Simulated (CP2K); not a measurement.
The system is Au.

```xyz
1
Lattice="2.8779 0.0000 0.0000 1.4390 2.4924 0.0000 1.4390 0.8308 2.3498" Properties=species:S:1:pos:R:3 pbc="T T T"
Au    0.0000    0.0000    0.0000
```

```yaml
Program: CP2K 2026.2
Task: relaxation of cell and atoms
Functional: PBEsol
Potentials_or_basis: POTENTIAL_UZH Au GTH-PBE-q11; TZVP-MOLOPT-PBE-GTH basis
Density_cutoff: 6803 eV
k_mesh: 11 × 11 × 11
Occupations: fermi-dirac, width 0.05 eV
Spin: no spin polarisation
```

At the start: pressure 8.8 GPa; volume 16.85 Å³/atom.

Task: How do energy, volume and symmetry change on relaxing?

Result: Over 6 steps the energy falls by 19.9 meV/atom and the volume is 17.64 Å³/atom (+4.7 %); space group Fm-3m (No. 225, to 0.05 Å).

Step by step:
| step | energy change (eV) | largest force (eV/Å) | volume (Å³) |
| --- | --- | --- | --- |
| 1 | 0.0000 | 0.0000 | 16.85 |
| 2 | -0.0038 | 0.0000 | 16.93 |
| 3 | -0.0199 | 0.0000 | 17.57 |
| 4 | -0.0199 | 0.0000 | 17.63 |
| 5 | -0.0199 | 0.0000 | 17.64 |
| 6 | -0.0199 | 0.0000 | 17.64 |

Final structure:
```
Au
1.0
     2.91241    0.00000    0.00000
     1.43894    2.53217    0.00000
     1.43894    0.83076    2.39205
Au
1
Cartesian
  0.0000 0.0000 0.0000
```

Caveat: with these potentials and basis sets, volumes of gold and of layered tellurides can stand 1.5 % and more from those of plane-wave programs; the potentials were made for another functional, which shifts forces and pressure; the basis of atomic orbitals isn't converged, which shifts pressures, moduli and gaps; the run breaks the cell's symmetry a little.

The PBEsol cell relaxation behind this took 7.8 min of wall time on one thread of Arm Neoverse V2. Launch command: `OMP_NUM_THREADS=1 cp2k.psmp -i au_vcrelax.inp -o au_vcrelax.out`. The host was shared with other jobs, which can slow a run.
